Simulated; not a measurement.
**Ge: the effect of functional**

The system is Ge.

```
Ge
1.0
     1.37827   -2.56537    0.00000
     1.37827    2.56537    0.00000
     0.00000    0.00000    2.66176
Ge
1
Direct
  0.50000 0.50000 0.00000
```

This isn't the form of Ge at room conditions, which is diamond.

The cell isn't the ideal one: volume scaled by 0.96.

Alike in all runs:

* Program: an electronic-structure code
* Task: single point
* Potentials or basis: all-electron LAPW, scalar-relativistic
* Cutoff: 256 eV (chosen from the basis error)
* Basis error allowed: 0.001 eV/atom
* k mesh: 11 × 11 × 10
* Occupations: fermi-dirac, width 0.05 eV
* Spin: no spin polarisation

| functional | pressure (GPa) |
| --- | --- |
| LDA | -3.2 |
| PBEsol | -1.4 |
| r2SCAN | ? |

Problem. What does the run with functional r2SCAN give?

Solution. Pressure -0.4 GPa.

Time and hardware: 3 timed runs behind this took 12 to 21 s of wall time each, on one thread of Arm Neoverse N1 or Arm Neoverse V2. The hosts were shared, so the times are rough. The program was a development build.
